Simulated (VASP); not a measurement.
Crystal: In2Au.

```xyz
3
Lattice="0.0000 3.2510 3.2510 3.2510 0.0000 3.2510 3.2510 3.2510 0.0000" Properties=species:S:1:pos:R:3 pbc="T T T"
Au    0.0000    0.0000    0.0000
In    4.8765    4.8765    4.8765
In    1.6255    1.6255    1.6255
```

| Quantity | Value |
| --- | --- |
| Program | VASP 6.6.1 |
| Task | single point |
| Functional | PBE |
| Potentials or basis | VASP PAW PBE potentials, release 64 (Au, In_d) |
| Cutoff | 520 eV |
| k mesh | 7 × 7 × 7 |
| Occupations | fermi-dirac, width 0.05 eV |
| Spin | no spin polarisation |

On this cell: pressure 6.0 GPa; largest force zero by symmetry; band gap on the k mesh none (metal or under the smearing width).

The same run follows on a disturbed copy (atoms moved at random, drawn with an rms of 0.05 Å):

```
CELL_PARAMETERS angstrom
0.00000 3.25100 3.25100
3.25100 0.00000 3.25100
3.25100 3.25100 0.00000
ATOMIC_POSITIONS crystal
Au 0.00389 0.00091 0.00523
In 0.74586 0.76692 0.74281
In 0.24729 0.24960 0.23844
```

**Question.** What changes?

**Answer.** The energy (extrapolated to zero smearing) moves by +10.9 meV/atom; pressure 6.3 GPa; largest force 0.547 eV/Å; band gap on the k mesh none (metal or under the smearing width).

Forces in eV/Å, atoms in the order of the input:
```
Au  -0.212 -0.499 -0.071
In  -0.128  0.199 -0.160
In   0.340  0.301  0.231
```

Stress tensor (GPa, compression positive):
```
6.39 0.85 0.17
0.85 6.15 1.00
0.17 1.00 6.38
```

Of two timed runs behind this (PBE single point; inputs of 3 atoms), the shorter needed 35 s of wall time and the longer 4 min, on one MPI rank of Intel Xeon Platinum 8488C (Sapphire Rapids). Launch command: `mpirun -np 1 vasp_std > vasp.out`. The hosts were shared with other jobs.
